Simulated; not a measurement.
The geometry is COD entry 2106081, unchecked; take it as a test cell.

NaGa4: DFT, PBE, PAW with the program's default frozen-core files, scalar-relativistic.

```yaml
crystal:
  lattice:
    - [-2.1115, 2.1115, 5.595]
    - [2.1115, -2.1115, 5.595]
    - [2.1115, 2.1115, -5.595]
  atoms:
    - { symbol: Na, position: [0.0, 0.0, 0.0] }
    - { symbol: Ga, position: [0.381, 0.381, 0.0] }
    - { symbol: Ga, position: [0.619, 0.619, 0.0] }
    - { symbol: Ga, position: [0.75, 0.25, 0.5] }
    - { symbol: Ga, position: [0.25, 0.75, 0.5] }
kpoints:
  mp_grid: { grid: [9, 9, 11] }
  band_path:
    path:
      - [0.0, 0.0, 0.0]
      - [0.0, 0.0, 0.5]
      - [0.25, 0.25, 0.25]
      - [0.0, 0.5, 0.0]
      - [0.0, 0.0, 0.0]
      - [0.5, 0.5, -0.5]
      - [0.2856059025, 0.7143940975, -0.2856059025]
      - [-0.2856059025, 0.2856059025, 0.2856059025]
      - [0.0, 0.0, 0.0]
    npoints: 8
scf:
  occupations: { method: fermi_dirac, width: 0.05 }
hamiltonian:
  xc: pbe
  pseudopotentials: { kind: paw }
output:
  forces: true
  stress: true
  eigenvalues: true
  efg: { contact_densities: true }
  populations: true
  bader: true
  dos: { projected: true, de: 0.2, e_range: [-14, 8] }
```

Output:

```
Warning: crystal.symmetry: narrowed to the stabiliser of the k-point mesh — unitary ops 16 → 4; excluded 12 operations that carry a point of the 9×9×11 mesh (shift [0, 0, 0]) off the mesh (the run samples exactly the mesh kpoints.mp_grid names, as under crystal.symmetry.detect: false, and its converged state has the mesh's symmetry, not the crystal's; ε∞, the Born charges and the force constants of a linear response (`dielectric:` by the response, `phonons.method: dfpt`) are averaged over those of the crystal's operations that the state keeps within a tolerance, where `mesh_tensors`, `unaveraged_element` or `gamma_mean_max_change_ev_ang2` stands beside them; a row that `dielectric.field_direction` solves alone is averaged likewise, with nothing beside; a Γ-centred mesh of equal divisions is mapped onto itself by every operation and keeps the whole group, as does a half-shifted one under kpoints.further_shifts: images)
basis.fft_grid_basis auto: the FFT boxes are laid along the combinations [[1, 0, 1], [0, 1, 1], [0, 0, 1]] of the cell's own vectors, 4.223, 4.223 and 6.342 Å long. The dense box has 30×30×45 points. Along the cell's own vectors, as sized, it would have 45×45×45, 2.25 times as many. Of the 16 symmetry operations that the crystal satisfies within crystal.symmetry.tolerance (time reversal apart; of a slab, those that keep its plane) the dense box along the cell's own vectors carries 16, and the one as laid loses 12 of those. basis.fft_grid_basis: typed keeps the cell's own vectors: state it where this run's energies or levels are differenced outside the engine with another run's, or held beside a run that keeps those vectors.
Engine: dft
Pseudopotentials: kind: paw
Pseudopotential: Na, paw, valence charge 9, recommended cutoff 420 eV (normal)
Pseudopotential: Ga, paw, valence charge 13, recommended cutoff 420 eV (normal)
Functional definition: PBE
  parameter kappa = 0.804
  parameter beta = 0.06672455060314922
  exchange = pbe_x(kappa = kappa, mu = beta*pi^2/3)
  correlation = pbe_c(beta = beta)
Crystal: 5 atoms, lattice volume = 99.780 Å³
Basis set: ecut = 420 eV, 1951 PW (Γ), FFT grids on a1+a3, a2+a3, a3, exchange–correlation on 60×60×90 points (8 copies of the dense FFT grid, shifted against one another)
Bands: 37, of which v1, the nominal top of the filled ones, is band 31 counted from 1 (30 counted from 0)
Symmetry: 4 space group operations
k-points: 250 of 891
Non-local potential: Na, projectors of the file, l = 0: 3, l = 1: 2, l = 2: 1
Non-local potential: Ga, projectors of the file, l = 0: 2, l = 1: 2, l = 2: 3, l = 3: 1
PAW form: soft (Blöchl's): semilocal exchange-correlation on the pseudo side does not see the compensation charge
PAW one-centre angular grid: Na, 110 points (default); XC on 64 Gauss nodes
PAW one-centre angular grid: Ga, 590 points (default); XC on 64 Gauss nodes
Initial density: superposition of atomic densities (neutral atoms: chi_scale 0, normalization atom), corrected by the library's trained network
Initial wavefunctions: pseudopotential atomic-orbital guess
Functional: x = pbe(κ = 0.804, μ = 0.2195149727645171), c = pbe(β = 0.06672455060314922)
SCF iter   1: F=—  HF=-16619.089090 eV  |F-HF|=—  |Δ(HF+E_count)|=         —  Δρ=2.57e-3  dr2=2.89e-2  ethr=1.77e-3  ⟨swp⟩=6.1  Hψ=34890  notcnv=0  defer=4
preconditioner: auto → Kerker (q_TF=auto, 2.513 Å⁻¹)  [metal: Δε(μ)=0.006 eV  Ē_g=16.933 eV  σ=0.050 eV  W_gap=0.03  n_scr=32 (ndim 8)  ℏωp=28.6 eV  f_vac=0.006  D(μ)=1.22/eV (n_scr^D=2)]
SCF iter   2: F=—  HF=-16619.082567 eV  |F-HF|=—  |Δ(HF+E_count)|=   6.52e-3  Δρ=1.82e-3  dr2=1.43e-2  ethr=4.74e-5  ⟨swp⟩=1.1  Hψ=11270  notcnv=0  defer=28
SCF iter   3: F=—  HF=-16619.080307 eV  |F-HF|=—  |Δ(HF+E_count)|=   2.26e-3  Δρ=1.29e-3  dr2=2.07e-3  ethr=2.34e-5  ⟨swp⟩=2.0  Hψ=16115  notcnv=0  defer=28
SCF iter   4: F=—  HF=-16619.079042 eV  |F-HF|=—  |Δ(HF+E_count)|=   1.27e-3  Δρ=4.90e-4  dr2=3.92e-4  ethr=3.39e-6  ⟨swp⟩=2.0  Hψ=15567  notcnv=0  defer=28
SCF iter   5: F=—  HF=-16619.078972 eV  |F-HF|=—  |Δ(HF+E_count)|=   7.05e-5  Δρ=2.10e-4  dr2=1.14e-4  ethr=6.42e-7  ⟨swp⟩=2.0  Hψ=15285  notcnv=0  defer=29
SCF iter   6: F=—  HF=-16619.078957 eV  |F-HF|=—  |Δ(HF+E_count)|=   1.41e-5  Δρ=1.67e-4  dr2=3.34e-5  ethr=1.87e-7  ⟨swp⟩=2.0  Hψ=16071  notcnv=0  defer=29
SCF iter   7: F=—  HF=-16619.078928 eV  |F-HF|=—  |Δ(HF+E_count)|=   2.89e-5  Δρ=8.95e-5  dr2=7.80e-6  ethr=5.47e-8  ⟨swp⟩=2.0  Hψ=16348  notcnv=0  defer=51
SCF iter   8: F=—  HF=-16619.078927 eV  |F-HF|=—  |Δ(HF+E_count)|=   1.30e-6  Δρ=3.55e-5  dr2=9.85e-7  ethr=1.28e-8  ⟨swp⟩=2.0  Hψ=16308  notcnv=0  defer=53
SCF iter   9: F=—  HF=-16619.078927 eV  |F-HF|=—  |Δ(HF+E_count)|=   2.16e-7  Δρ=1.40e-5  dr2=1.71e-7  ethr=1.61e-9  ⟨swp⟩=2.0  Hψ=16530  notcnv=0  defer=53
SCF iter  10: F=-16619.078927 eV  HF=-16619.078927 eV  |F-HF|=9.57e-10  |Δ(HF+E_count)|=   3.51e-8  Δρ=2.88e-6  dr2=1.05e-8  ethr=1.64e-10  ⟨swp⟩=8.2  Hψ=37099  notcnv=0
SCF 1 converged in 10 iterations: F = -16619.078927 eV  dr2 = 1.05e-8
  greatest PAW one-centre occupation: 0.999 electrons in one spin orbital (limit 2), on the Na atom at site 0 (counted from 0), in its partial waves of l = 0
NSCF: frozen V_eff on 65 k-points
SCF converged after 10 iterations
Free energy (F): -16619.078927 eV
Harris-Foulkes:  -16619.078927 eV  (|F-HF|=9.57e-10)
Internal energy: -16619.068910 eV  (E = F + TS)
E sigma→0 (E₀):  -16619.073919 eV
Entropy (-TS):   -0.010017 eV (-2.003 meV/atom)
Fermi energy:    7.998929 eV
--- Per-component energies (eV) ---
  E_band       = -409.961065
  E_kinetic    = 584.197486
  E_local      = -9199.086855  (includes V_loc(G=0)·N_el)
  E_nonlocal   = 1805.004035
  E_hartree    = 4175.807875
  E_xc         = -317.714817
  E_vxc        = -284.794716  (∫ρ·V_xc dr)
  E_paw        = -8207.976753  (= ΣΔE_a)
  E_vpaw       = -1666.893049  (= ΣTr[D̂ρ^β])
  E_aug_tail   = -0.000517  (compensation charges beyond the density's cutoff)
  E_ewald      = -5459.299365
  E_smearing   = -0.010017  (= −TS)
  E_closure    = -0.000000  (closes the sum)
  Σ components = -16619.078927   (vs F -16619.078927, Δ=0.00e0)
--- Forces (eV/Å), atoms counted from 1 ---
  atom   1  Na     0.00000000     0.00000000     0.00000000
  atom   2  Ga     0.00192110     0.00192110     1.22063178
  atom   3  Ga    -0.00192110    -0.00192110    -1.22063178
  atom   4  Ga     0.00217841    -0.00217841     0.00000000
  atom   5  Ga    -0.00217841     0.00217841     0.00000000
  max |Σ_I F_I| component: 0.00e0 eV/Å
--- Stress (GPa, compression-positive) ---
        3.129934      -0.030400       0.034659
       -0.030400       3.129934       0.034659
        0.034659       0.034659       2.205396
  P = ⅓ Tr σ = 2.8218 GPa (28.218 kbar)
--- PAW observables at the nuclei: V_zz in 10²¹ V/m², potentials from the cell's mean, atoms counted from 1 ---
  atom   1  Na V_zz =    +0.223442   η = 0.0199   by run symmetry: allowed
            electrostatic potential = -979.875077 V   contact ρ = 5904.898693 e/Å³
  atom   2  Ga V_zz =    -3.421593   η = 0.0106   by run symmetry: allowed
            electrostatic potential = -4130.923462 V   contact ρ = 187428.811541 e/Å³
  atom   3  Ga V_zz =    -3.421593   η = 0.0106   by run symmetry: allowed
            electrostatic potential = -4130.923462 V   contact ρ = 187428.811541 e/Å³
  atom   4  Ga V_zz =    -4.294565   η = 0.0096   by run symmetry: allowed
            electrostatic potential = -4130.834350 V   contact ρ = 187432.171651 e/Å³
  atom   5  Ga V_zz =    -4.294565   η = 0.0096   by run symmetry: allowed
            electrostatic potential = -4130.834350 V   contact ρ = 187432.171651 e/Å³
--- Band table (eV; the first three rows and the last of 250) ---
  k-point 0: bands = ["-44.4969", "-16.4262", "-16.4115", "-16.4114", "-7.0763", "-7.0258", "-7.0257", "-7.0178", "-7.0013", "-6.9076", "-6.8789", "-6.8788", "-6.8512", "-6.6851", "-6.6583", "-6.6409", "-6.6151", "-6.5987", "-6.5798", "-6.5711", "-6.5709", "-6.5491", "-6.5435", "-6.5434", "-2.6317", "2.3643", "3.6717", "6.0689", "6.2285", "6.2288", "9.2383", "9.2386", "9.5151", "10.3972", "11.4067", "14.4404", "14.4404"]
  k-point 1: bands = ["-44.4969", "-16.4260", "-16.4119", "-16.4119", "-7.0676", "-7.0262", "-7.0220", "-7.0165", "-6.9826", "-6.9143", "-6.9064", "-6.8750", "-6.8183", "-6.6866", "-6.6676", "-6.6667", "-6.6177", "-6.6151", "-6.5815", "-6.5763", "-6.5750", "-6.5626", "-6.5236", "-6.5162", "-2.4941", "2.3968", "3.7291", "4.7377", "5.8839", "7.8434", "8.3757", "8.5806", "10.2177", "11.4364", "12.2092", "12.8521", "14.6174"]
  k-point 2: bands = ["-44.4969", "-16.4258", "-16.4131", "-16.4130", "-7.0566", "-7.0128", "-7.0126", "-7.0045", "-6.9423", "-6.9365", "-6.9320", "-6.8728", "-6.7778", "-6.7384", "-6.6879", "-6.6855", "-6.6263", "-6.6239", "-6.5959", "-6.5871", "-6.5751", "-6.5499", "-6.5025", "-6.4934", "-2.0824", "2.4262", "3.6196", "3.8469", "5.4328", "7.3269", "7.5308", "9.8017", "10.7250", "11.8045", "12.9524", "13.6068", "13.8448"]
  k-point 249: bands = ["-44.4969", "-16.4263", "-16.4120", "-16.4114", "-7.0658", "-7.0530", "-6.9971", "-6.9952", "-6.9304", "-6.9257", "-6.9220", "-6.9025", "-6.8469", "-6.7512", "-6.7047", "-6.6535", "-6.6383", "-6.6042", "-6.5947", "-6.5740", "-6.5718", "-6.5094", "-6.4949", "-6.4755", "-2.1877", "0.4085", "4.6263", "5.9680", "6.9192", "8.0520", "8.9351", "9.6405", "10.1819", "10.8204", "12.0909", "12.2713", "12.9434"]
--- Löwdin populations: 5 sites ---
  site symbol       q [e]
     0     Na      8.1689
     1     Ga     13.3104
     2     Ga     13.3104
     3     Ga     13.0703
     4     Ga     13.0703
  spilling = 0.001145 (of n_electrons = 61.000000)
--- Bader charges: 5 sites ---
  site symbol  charge [e]  shift [e]
     0     Na      0.8148     0.0000
     1     Ga     -0.3166     0.0001
     2     Ga     -0.3167     0.0001
     3     Ga     -0.0908     0.0001
     4     Ga     -0.0907     0.0001
  estimated error of the sums over rays = 4.5e-4 e
```

populations.tsv:

```
# site	symbol	l	j	q
# orbitals = lowdin
# n_electrons = 61.000000
# spilling = 0.001145
0	Na	0_2S	-	1.982071
0	Na	0_3S	-	0.191911
0	Na	1_2P	-	5.994928
1	Ga	0_4S	-	1.137978
1	Ga	1_4P	-	2.191245
1	Ga	2_3D	-	9.981127
2	Ga	0_4S	-	1.137978
2	Ga	1_4P	-	2.191245
2	Ga	2_3D	-	9.981127
3	Ga	0_4S	-	1.127034
3	Ga	1_4P	-	1.960754
3	Ga	2_3D	-	9.982497
4	Ga	0_4S	-	1.127034
4	Ga	1_4P	-	1.960754
4	Ga	2_3D	-	9.982497
```

bader_charges.tsv:

```
# site	symbol	x_ang	y_ang	z_ang	partial_charge_e	electrons	volume_ang3	relative_density_drop	shared_charge_e	partial_wave_shift_e
# quadrature_error_electrons = 4.5e-4
0	Na	0.0000	0.0000	0.0000	0.81478	10.18522	10.20	-	0.81478	0.00004
1	Ga	0.0000	0.0000	4.2634	-0.31662	31.31662	23.92	-	-0.31662	0.00006
2	Ga	0.0000	0.0000	6.9266	-0.31665	31.31665	23.92	-	-0.31665	0.00006
3	Ga	0.0000	2.1115	2.7975	-0.09077	31.09077	20.87	-	-0.09077	0.00008
4	Ga	2.1115	0.0000	2.7975	-0.09073	31.09073	20.87	-	-0.09073	0.00008
```

Cost: the run behind this (5 atoms in its input) took 52 s of wall time on 2 threads (processor not recorded). The program was a development build.
